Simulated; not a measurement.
# GaN: single points about a listed cell

A set of self-consistent runs on GaN under moves of single atoms, random distortions, further strains and shifts, to map its energy surface near the listed cell.

Method: DFT PBEsol, scalar-relativistic, plane waves, PAW.

### Step 1. Starting point

Symmetry: F-43m, No. 216, cubic system. The conventional cell has a = 4.507 Å, b = 4.507 Å, c = 4.507 Å, α = 90.00°, β = 90.00°, γ = 90.00°. Around Ga (site symmetry -43m) lie 4 N at 1.95 Å. N (site symmetry -43m) has 4 Ga at 1.95 Å as nearest neighbours.

As a file:

```cif
data_structure
_symmetry_space_group_name_H-M 'F-43m'
_symmetry_Int_Tables_number 216
_cell_length_a 4.5070
_cell_length_b 4.5070
_cell_length_c 4.5070
_cell_angle_alpha 90.000
_cell_angle_beta 90.000
_cell_angle_gamma 90.000
_cell_volume 91.55
loop_
_atom_site_label
_atom_site_type_symbol
_atom_site_symmetry_multiplicity
_atom_site_Wyckoff_symbol
_atom_site_fract_x
_atom_site_fract_y
_atom_site_fract_z
_atom_site_occupancy
Ga1 Ga 4 a 0.00000 0.00000 0.00000 1
N1 N 4 c 0.25000 0.25000 0.25000 1
```

The structure comes from the Materials Project (structure only).

### Step 2. Random moves and strain, cell strained

What differs from the listed cell: strain xx, yy, zz, yz, xz, xy = +4.1, +0.9, -1.6, +0.0, -0.7, +1.4 %; atoms moved by 0.15 Å root mean square, at most 0.15 Å.

Contents of input.yaml:

```yaml
crystal:
  lattice:
    - [0.0150308491, 2.273737043, 2.2185938831]
    - [2.3311562384, 0.0314588685, 2.2021658637]
    - [2.3771051158, 2.3032579009, -0.0144900089]
  atoms:
    - { symbol: Ga, position: [0.0553560978, -0.015293983, -0.0071865967] }
    - { symbol: "N", position: [0.6946439022, 0.765293983, 0.7571865967] }
basis:
  ecutwfc: 420
kpoints:
  mp_grid: { grid: [10, 10, 10] }
hamiltonian:
  xc: pbesol
scf:
  occupations: { method: gaussian, width: 0.02 }
output:
  forces: true
  stress: true
  eigenvalues: true
  write_density: true
  write_potential: true
  elf: true
  volumetric_format: npy
```

The run is started by

```
> dft run input.yaml --threads 1 --pin off --max-ram 1331MiB --backend cpu --events-out ev --progress --plain --runs-dir out
```

The log of the run, shortened:

```text
Warning: RAYON_NUM_THREADS=1 ignored (pool sized by the plan → 1); use --threads N
[...]
Pseudopotentials: kind: paw
Pseudopotential: Ga, paw, valence charge 13, recommended cutoff 420 eV (normal), Ga.paw
Pseudopotential: N, paw, valence charge 5, recommended cutoff 420 eV (normal), N.paw
Functional definition: PBEsol
[...]
Crystal: 2 atoms, lattice volume = 23.649 Å³
Basis set: ecut = 420 eV, 481 PW (Γ), exchange–correlation on 48×48×48 points (8 copies of the dense FFT grid, shifted against one another)
Bands: 13, of which v1, the nominal top of the filled ones, is band 9 counted from 1 (8 counted from 0)
Symmetry: 1 space group operations
Space group: P1 (ITA 1), of the structure as read, at distance tolerance 2.9e-5 Å
k-points: 504 of 1000 (time reversal used)
[...]
SCF iter   1: F=—  HF=-4122.023467 eV  |F-HF|=—  |Δ(HF+E_count)|=         —  Δρ=1.18e-2  dr2=3.29e-2  ethr=1.77e-3  ⟨swp⟩=5.1  Hψ=36070  notcnv=0
[...]
SCF iter   6: F=-4122.014700 eV  HF=-4122.014700 eV  |F-HF|=4.29e-9  |Δ(HF+E_count)|=   4.11e-8  Δρ=8.50e-6  dr2=7.23e-9  ethr=5.56e-10  ⟨swp⟩=8.5  Hψ=38117  notcnv=0
[...]
SCF converged after 6 iterations
Free energy (F): -4122.014700 eV
[...]
E sigma→0 (E₀):  -4122.014700 eV
Fermi energy:    9.924928 eV
[...]
--- Forces (eV/Å), atoms counted from 1 ---
  atom   1  Ga     3.84765243    -3.80813146    -3.70313694
  atom   2  N     -3.84763814     3.80812251     3.70312605
[...]
--- Stress (GPa, compression-positive) ---
        6.119715     -20.427534     -16.860911
      -20.427535       3.851071      16.164991
      -16.860912      16.164991       7.837034
  P = ⅓ Tr σ = 5.9359 GPa (59.359 kbar)
--- Band table (eV; the first three rows and the last of 504) ---
  k-point 0: bands = ["-7.1110", "-4.6228", "-4.5755", "-4.4340", "-4.3550", "-4.3458", "8.1733", "9.2249", "9.3630", "10.4868", "18.6130", "19.0510", "20.3212"]
[...]
```

It took 40 s on 1 thread of an x86-64 CPU, shared host; peak memory 0.48 GiB.

Density in a lattice plane of the grid's cell (edges 3.18 and 3.31 Å, at 0.765 of the third edge), which holds N.

Ten even steps from '0' (0.06 e/Å³) to '9' (3.66 e/Å³):
```
112233222233445443211111
011112222234567766432111
000011111234578988753211
000000011123579999975321
100000000112468999987431
100000000011246899997532
100000000001124578987542
110000000000012345666532
110000000000001123444322
100000000000000011222221
100000000000000001111111
100000000000000000011111
100000000000000000000111
111000000000000000000011
111110000000000000000111
233221100000000000000112
344432110000000000000012
345643211111100000000012
235654321111111111000011
123444322222222221110011
```
Columns run along the first of these edges and rows up along the second, over one cell in 24 and 20 even steps from the bottom left corner. Atoms in the plane (fractional): N at (0.69, 0.76).

ELF in the same plane.

Ten even steps from ' ' (0.04) to '@' (0.83):
```
::::::....::::--==**%%@@@@@@@@@@@@@@@@@@%%**==::
::::::::::::::--==**%%@@@@%%##**##%%@@@@@@%%**==
==::::::::::::--==**%%@@@@%%**====++##@@@@@@%%**
**==::....::::--==**%%@@@@%%++::..::==##@@@@@@%%
##++--::......::--++##@@@@%%**--..  ..++##@@@@@@
%%**==::......::--==**%%@@@@%%**--....==**@@@@@@
%%##++--::......::--++##%%@@@@%%##**++**##%%@@@@
%%##++--::..    ....--++##%%@@@@@@%%%%%%%%@@@@@@
%%##++==::..        ..--++**##%%@@@@@@@@@@@@@@@@
%%**++--::..          ..::==**##%%@@@@@@@@@@@@%%
**++==--::..            ..::--++**##%%%%%%%%%%##
====--::::..                ..::==++++******++++
::::::::......                ..::::------------
::::::::..........              ....::::::::::::
::::::::::::..............................::::::
......::::::::::::::::----::::::::........::::..
..........::::::::--====++======----::::....::..
............::::--==++**##******++++==--::..::..
............::::--++**##%%%%%%%%%%##**==--::::::
::..........::--==++##%%@@@@@@@@@@@@%%##++--::::
```
Columns run along the first of these edges and rows up along the second, over one cell in 24 and 20 even steps from the bottom left corner. Atoms in the plane (fractional): N at (0.69, 0.76).

Both are smooth fields of the valence electrons: close to the nuclei they are not physical.

The highest ELF values outside the cores: 0.85 in the shell around N, 0.6 Å from N.

### Step 3. Changing settings: accuracy low, ecutwfc left out

input.yaml: that of step 2 with these lines changed.

```diff
@@ -8,4 +8,2 @@
     - { symbol: "N", position: [0.6946439022, 0.765293983, 0.7571865967] }
-basis:
-  ecutwfc: 420
 kpoints:
@@ -18,7 +16,4 @@
   forces: true
+  eigenvalues: true
   stress: true
-  eigenvalues: true
-  write_density: true
-  write_potential: true
-  elf: true
-  volumetric_format: npy
+accuracy: low
```

The run is started by

```
> dft run input.yaml --threads 1 --pin off --max-ram 1331MiB --backend cpu --events-out ev --progress --plain --runs-dir out
```

The log of the run, shortened:

```text
Warning: RAYON_NUM_THREADS=1 ignored (pool sized by the plan → 1); use --threads N
[...]
Pseudopotentials: kind: paw
Pseudopotential: Ga, paw, valence charge 13, recommended cutoff 420 eV (normal), Ga.paw
Pseudopotential: N, paw, valence charge 5, recommended cutoff 420 eV (normal), N.paw
Functional definition: PBEsol
[...]
Crystal: 2 atoms, lattice volume = 23.649 Å³
Basis set: ecut = 420 eV, 481 PW (Γ), exchange–correlation on 48×48×48 points (8 copies of the dense FFT grid, shifted against one another)
Bands: 13, of which v1, the nominal top of the filled ones, is band 9 counted from 1 (8 counted from 0)
Symmetry: 1 space group operations
Space group: P1 (ITA 1), of the structure as read, at distance tolerance 2.9e-5 Å
k-points: 504 of 1000 (time reversal used)
[...]
SCF iter   1: F=—  HF=-4122.023467 eV  |F-HF|=—  |Δ(HF+E_count)|=         —  Δρ=1.18e-2  dr2=3.29e-2  ethr=1.77e-3  ⟨swp⟩=5.1  Hψ=36070  notcnv=0
[...]
SCF iter   6: F=-4122.014700 eV  HF=-4122.014700 eV  |F-HF|=4.29e-9  |Δ(HF+E_count)|=   4.12e-8  Δρ=8.50e-6  dr2=7.23e-9  ethr=5.56e-10  ⟨swp⟩=4.6  Hψ=25931  notcnv=0
[...]
SCF converged after 6 iterations
Free energy (F): -4122.014700 eV
[...]
E sigma→0 (E₀):  -4122.014700 eV
Fermi energy:    9.924928 eV
[...]
--- Forces (eV/Å), atoms counted from 1 ---
  atom   1  Ga     3.84765249    -3.80813157    -3.70313706
  atom   2  N     -3.84763793     3.80812228     3.70312583
[...]
--- Stress (GPa, compression-positive) ---
        6.119717     -20.427533     -16.860910
      -20.427533       3.851074      16.164989
      -16.860911      16.164989       7.837036
  P = ⅓ Tr σ = 5.9359 GPa (59.359 kbar)
--- Band table (eV; the first three rows and the last of 504) ---
  k-point 0: bands = ["-7.1110", "-4.6228", "-4.5755", "-4.4340", "-4.3550", "-4.3458", "8.1733", "9.2249", "9.3630", "10.4868", "18.6130", "19.0510", "20.3212"]
[...]
```

Run time: 29 s. Hardware: 1 thread of an x86-64 CPU, shared host; peak memory 0.49 GiB.

```csv
run,ending,energy change,pressure (GPa),gap (eV),force (eV/Å),cycles,time
step 2,converged,0,5.9,1.12,6.56,6,40 s
variant,converged,0.0 meV/atom,5.9,1.12,6.56,6,29 s
```

The changed keys (accuracy and ecutwfc) make no visible difference here (energy 0.0 meV/atom).

### Step 4. Random moves and strain, cell strained

What differs from the listed cell: strain xx, yy, zz, yz, xz, xy = +2.8, +3.9, +1.0, +2.0, -1.0, +0.1 %; atoms moved by 0.03 Å root mean square, at most 0.03 Å.

Contents of input.yaml:

```yaml
crystal:
  lattice:
    - [-0.0192674302, 2.3867951684, 2.3218267459]
    - [2.2945593886, 0.0473235128, 2.255235803]
    - [2.31833382, 2.3439786569, 0.0235490813]
  atoms:
    - { symbol: Ga, position: [-0.001999112, 0.011344572, -0.0040137553] }
    - { symbol: "N", position: [0.751999112, 0.738655428, 0.7540137553] }
basis:
  ecutwfc: 420
kpoints:
  mp_grid: { grid: [10, 10, 10] }
hamiltonian:
  xc: pbesol
scf:
  occupations: { method: gaussian, width: 0.02 }
output:
  forces: true
  stress: true
  eigenvalues: true
```

The run is started by

```
> dft run input.yaml --threads 1 --pin off --max-ram 1331MiB --backend cpu --events-out ev --progress --plain --runs-dir out
```

The log of the run, shortened:

```text
Warning: RAYON_NUM_THREADS=1 ignored (pool sized by the plan → 1); use --threads N
[...]
Pseudopotentials: kind: paw
Pseudopotential: Ga, paw, valence charge 13, recommended cutoff 420 eV (normal), Ga.paw
Pseudopotential: N, paw, valence charge 5, recommended cutoff 420 eV (normal), N.paw
Functional definition: PBEsol
[...]
Crystal: 2 atoms, lattice volume = 24.685 Å³
Basis set: ecut = 420 eV, 509 PW (Γ), exchange–correlation on 48×48×48 points (8 copies of the dense FFT grid, shifted against one another)
Bands: 13, of which v1, the nominal top of the filled ones, is band 9 counted from 1 (8 counted from 0)
Symmetry: 1 space group operations
Space group: P1 (ITA 1), of the structure as read, at distance tolerance 2.9e-5 Å
k-points: 504 of 1000 (time reversal used)
[...]
SCF iter   1: F=—  HF=-4122.704570 eV  |F-HF|=—  |Δ(HF+E_count)|=         —  Δρ=1.24e-2  dr2=3.85e-2  ethr=1.77e-3  ⟨swp⟩=5.1  Hψ=35455  notcnv=0
[...]
SCF iter   6: F=-4122.694025 eV  HF=-4122.694025 eV  |F-HF|=3.64e-10  |Δ(HF+E_count)|=   3.02e-8  Δρ=5.08e-6  dr2=2.71e-9  ethr=5.56e-10  ⟨swp⟩=4.2  Hψ=22974  notcnv=0
[...]
SCF converged after 6 iterations
Free energy (F): -4122.694025 eV
[...]
E sigma→0 (E₀):  -4122.694025 eV
Fermi energy:    9.022294 eV
[...]
--- Forces (eV/Å), atoms counted from 1 ---
  atom   1  Ga    -0.59440385     0.49599215    -0.56057151
  atom   2  N      0.59439928    -0.49598943     0.56056912
[...]
--- Stress (GPa, compression-positive) ---
      -11.880473      -2.453602       4.468172
       -2.453602     -13.179207      -7.266594
        4.468172      -7.266594      -9.797922
  P = ⅓ Tr σ = -11.6192 GPa (-116.192 kbar)
--- Band table (eV; the first three rows and the last of 504) ---
  k-point 0: bands = ["-6.9509", "-5.0444", "-5.0256", "-5.0168", "-4.7837", "-4.7825", "8.2635", "8.4426", "8.4756", "9.5690", "17.6322", "18.1006", "18.8211"]
[...]
```

Wall time 33 s (1 thread of an x86-64 CPU, shared host); peak memory 0.5 GiB.

### Step 5. Changing settings: mixing.algorithm anderson, mixing.beta 0.1, mixing.ndim 8

input.yaml: that of step 4 with these lines changed.

```diff
@@ -16,5 +16,6 @@
   occupations: { method: gaussian, width: 0.02 }
+  mixing: { algorithm: anderson, beta: 0.1, ndim: 8 }
 output:
   forces: true
+  eigenvalues: true
   stress: true
-  eigenvalues: true
```

The run is started by

```
> dft run input.yaml --threads 1 --pin off --max-ram 1331MiB --backend cpu --events-out ev --progress --plain --runs-dir out
```

The log of the run, shortened:

```text
Warning: RAYON_NUM_THREADS=1 ignored (pool sized by the plan → 1); use --threads N
[...]
Pseudopotentials: kind: paw
Pseudopotential: Ga, paw, valence charge 13, recommended cutoff 420 eV (normal), Ga.paw
Pseudopotential: N, paw, valence charge 5, recommended cutoff 420 eV (normal), N.paw
Functional definition: PBEsol
[...]
Crystal: 2 atoms, lattice volume = 24.685 Å³
Basis set: ecut = 420 eV, 509 PW (Γ), exchange–correlation on 48×48×48 points (8 copies of the dense FFT grid, shifted against one another)
Bands: 13, of which v1, the nominal top of the filled ones, is band 9 counted from 1 (8 counted from 0)
Symmetry: 1 space group operations
Space group: P1 (ITA 1), of the structure as read, at distance tolerance 2.9e-5 Å
k-points: 504 of 1000 (time reversal used)
[...]
SCF converged after 9 iterations
Stability not checked: this state was not tested for a lower state beside it, because the mixer in use, unlike msr1, does not test its closes by its own steps (another_mixer; see scf.mixing.algorithm and scf.lower_state_search)
Free energy (F): -4122.694024 eV
[...]
E sigma→0 (E₀):  -4122.694024 eV
Fermi energy:    9.022444 eV
[...]
--- Forces (eV/Å), atoms counted from 1 ---
  atom   1  Ga    -0.59437571     0.49598207    -0.56058051
  atom   2  N      0.59442364    -0.49599874     0.56057275
[...]
--- Stress (GPa, compression-positive) ---
      -11.878977      -2.453772       4.468291
       -2.453772     -13.177682      -7.266766
        4.468291      -7.266766      -9.796497
  P = ⅓ Tr σ = -11.6177 GPa (-116.177 kbar)
--- Band table (eV; the first three rows and the last of 504) ---
  k-point 0: bands = ["-6.9507", "-5.0443", "-5.0255", "-5.0166", "-4.7836", "-4.7823", "8.2637", "8.4428", "8.4758", "9.5691", "17.6322", "18.1006", "18.8211"]
[...]
```

Run time: 37 s. Hardware: 1 thread of an x86-64 CPU, shared host; peak memory 0.5 GiB.

```csv
run,ending,energy change,pressure (GPa),gap (eV),force (eV/Å),cycles,time
step 4,converged,0,-11.6,1.09,0.96,6,33 s
variant,converged,0.0 meV/atom,-11.6,1.09,0.96,9,37 s
```

With the changed mixing the energy agrees within 0.5 meV/atom. Cost: 9 SCF cycles against 6.

### Step 6. One atom moved

The change: atom 2 (N) moved by 0.09 Å.

Contents of input.yaml:

```yaml
crystal:
  lattice:
    - [0.0, 2.2535006075, 2.2535006075]
    - [2.2535006075, 0.0, 2.2535006075]
    - [2.2535006075, 2.2535006075, 0.0]
  atoms:
    - { symbol: Ga, position: [0.0, 0.0, 0.0] }
    - { symbol: "N", position: [0.7757599221, 0.734792549, 0.7267739135] }
basis:
  ecutwfc: 420
kpoints:
  mp_grid: { grid: [10, 10, 10] }
hamiltonian:
  xc: pbesol
scf:
  occupations: { method: gaussian, width: 0.02 }
output:
  forces: true
  stress: true
  eigenvalues: true
  populations: true
```

The run is started by

```
> dft run input.yaml --threads 1 --pin off --max-ram 1331MiB --backend cpu --events-out ev --progress --plain --runs-dir out
```

The log of the run, shortened:

```text
Warning: RAYON_NUM_THREADS=1 ignored (pool sized by the plan → 1); use --threads N
[...]
Pseudopotentials: kind: paw
Pseudopotential: Ga, paw, valence charge 13, recommended cutoff 420 eV (normal), Ga.paw
Pseudopotential: N, paw, valence charge 5, recommended cutoff 420 eV (normal), N.paw
Functional definition: PBEsol
[...]
Crystal: 2 atoms, lattice volume = 22.888 Å³
Basis set: ecut = 420 eV, 459 PW (Γ), exchange–correlation on 48×48×48 points (8 copies of the dense FFT grid, shifted against one another)
Bands: 13, of which v1, the nominal top of the filled ones, is band 9 counted from 1 (8 counted from 0)
Symmetry: 1 space group operations
Space group: P1 (ITA 1), of the structure as read, at distance tolerance 2.8e-5 Å
k-points: 504 of 1000 (time reversal used)
[...]
SCF iter   1: F=—  HF=-4122.795623 eV  |F-HF|=—  |Δ(HF+E_count)|=         —  Δρ=1.22e-2  dr2=3.34e-2  ethr=1.77e-3  ⟨swp⟩=5.0  Hψ=35151  notcnv=0
[...]
SCF iter   6: F=-4122.786123 eV  HF=-4122.786123 eV  |F-HF|=3.03e-10  |Δ(HF+E_count)|=   2.16e-8  Δρ=4.39e-6  dr2=1.75e-9  ethr=5.56e-10  ⟨swp⟩=4.2  Hψ=21042  notcnv=0
[...]
SCF converged after 6 iterations
Free energy (F): -4122.786123 eV
[...]
E sigma→0 (E₀):  -4122.786123 eV
Fermi energy:    10.420720 eV
[...]
--- Forces (eV/Å), atoms counted from 1 ---
  atom   1  Ga    -1.03716128    -0.03934540     0.27219400
  atom   2  N      1.03716265     0.03934519    -0.27219430
[...]
--- Stress (GPa, compression-positive) ---
       -0.946362       1.264128      -0.210272
        1.264128       0.045486      -4.912183
       -0.210272      -4.912183      -0.029108
  P = ⅓ Tr σ = -0.3100 GPa (-3.100 kbar)
--- Band table (eV; the first three rows and the last of 504) ---
  k-point 0: bands = ["-6.4448", "-4.0159", "-3.9722", "-3.9497", "-3.6682", "-3.6641", "9.3106", "9.5239", "9.6646", "11.1769", "19.6169", "19.7116", "19.8903"]
[...]
--- Löwdin populations: 2 sites ---
  site symbol       q [e]
     0     Ga     12.2663
     1      N      5.6977
  spilling = 0.001999 (of n_electrons = 18.000000)
```

It took 34 s on 1 thread of an x86-64 CPU, shared host; peak memory 0.48 GiB.

Per atom:

```csv
atom,Löwdin electrons
Ga1,12.27
N2,5.70
```

### Step 7. A change within a subgroup

Against the listed cell: strain xx, yy, zz, yz, xz, xy = +1.7, +1.7, +4.7, -1.8, +1.8, +2.0 %; atoms moved by 0.03 Å root mean square, at most 0.03 Å.

Contents of input.yaml:

```yaml
crystal:
  lattice:
    - [0.0849569729, 2.2511344319, 2.3187394501]
    - [2.3310435634, 0.0050478414, 2.3986485816]
    - [2.3360914048, 2.3360914048, 0.0]
  atoms:
    - { symbol: Ga, position: [0.0107587203, -0.0074928556, -0.0016329324] }
    - { symbol: "N", position: [0.7392412797, 0.7574928556, 0.7516329324] }
basis:
  ecutwfc: 420
kpoints:
  mp_grid: { grid: [10, 10, 10] }
hamiltonian:
  xc: pbesol
scf:
  occupations: { method: gaussian, width: 0.02 }
output:
  forces: true
  stress: true
  eigenvalues: true
  populations: true
```

The run is started by

```
> dft run input.yaml --threads 1 --pin off --max-ram 1331MiB --backend cpu --events-out ev --progress --plain --runs-dir out
```

The log of the run, shortened:

```text
Warning: RAYON_NUM_THREADS=1 ignored (pool sized by the plan → 1); use --threads N
[...]
Pseudopotentials: kind: paw
Pseudopotential: Ga, paw, valence charge 13, recommended cutoff 420 eV (normal), Ga.paw
Pseudopotential: N, paw, valence charge 5, recommended cutoff 420 eV (normal), N.paw
Functional definition: PBEsol
[...]
Crystal: 2 atoms, lattice volume = 24.738 Å³
Basis set: ecut = 420 eV, 505 PW (Γ), exchange–correlation on 48×48×48 points (8 copies of the dense FFT grid, shifted against one another)
Bands: 13, of which v1, the nominal top of the filled ones, is band 9 counted from 1 (8 counted from 0)
Symmetry: 2 space group operations
Space group: Cm (ITA 8), of the structure as read, at distance tolerance 2.9e-5 Å
k-points: 282 of 1000 (time reversal used)
[...]
SCF iter   1: F=—  HF=-4122.661564 eV  |F-HF|=—  |Δ(HF+E_count)|=         —  Δρ=1.23e-2  dr2=3.80e-2  ethr=1.77e-3  ⟨swp⟩=5.0  Hψ=19754  notcnv=0
[...]
SCF iter   6: F=-4122.651191 eV  HF=-4122.651191 eV  |F-HF|=5.55e-11  |Δ(HF+E_count)|=   3.13e-8  Δρ=5.46e-6  dr2=3.08e-9  ethr=5.56e-10  ⟨swp⟩=4.2  Hψ=13045  notcnv=0
[...]
SCF converged after 6 iterations
Free energy (F): -4122.651191 eV
[...]
E sigma→0 (E₀):  -4122.651191 eV
Fermi energy:    8.983949 eV
[...]
--- Forces (eV/Å), atoms counted from 1 ---
  atom   1  Ga     0.74133299    -0.74133299    -0.59558193
  atom   2  N     -0.74132667     0.74132667     0.59557630
[...]
--- Stress (GPa, compression-positive) ---
       -9.872534      -7.869984      -7.354579
       -7.869984      -9.872534       7.354579
       -7.354579       7.354579     -13.425108
  P = ⅓ Tr σ = -11.0567 GPa (-110.567 kbar)
--- Band table (eV; the first three rows and the last of 282) ---
  k-point 0: bands = ["-6.9948", "-5.0855", "-5.0576", "-5.0394", "-4.8194", "-4.8170", "8.2421", "8.3739", "8.4641", "9.5038", "17.6011", "17.7152", "19.1902"]
[...]
--- Löwdin populations: 2 sites ---
  site symbol       q [e]
     0     Ga     12.2852
     1      N      5.6793
  spilling = 0.001972 (of n_electrons = 18.000000)
```

Wall time 22 s (1 thread of an x86-64 CPU, shared host); peak memory 0.41 GiB.

Per atom:

```csv
atom,Löwdin electrons
Ga1,12.29
N2,5.68
```

### Step 8. All points side by side

```
step                                    case  energy (meV/atom)  pressure (GPa)  largest force (eV/Å)  gap on the mesh (eV)
   2  random moves and strain, cell strained               +0.0             5.9                  6.56                  1.12
   4  random moves and strain, cell strained             -339.7           -11.6                  0.96                  1.09
   6                          one atom moved             -385.7            -0.3                  1.07                  1.51
   7              a change within a subgroup             -318.2           -11.1                  1.21                  1.04
```

Energies are counted from step 2, with the smearing taken to zero. 

In words: Among the distorted cells of the listed formula and level the largest force, 6.56 eV/Å, comes in step 2, shared by 2 atoms. Among the distorted cells of the listed formula and level the gap runs from 1.04 eV to 1.51 eV.

These are semilocal Kohn-Sham gaps, which aren't the measured quantity. Such gaps usually fall short of the measured ones.
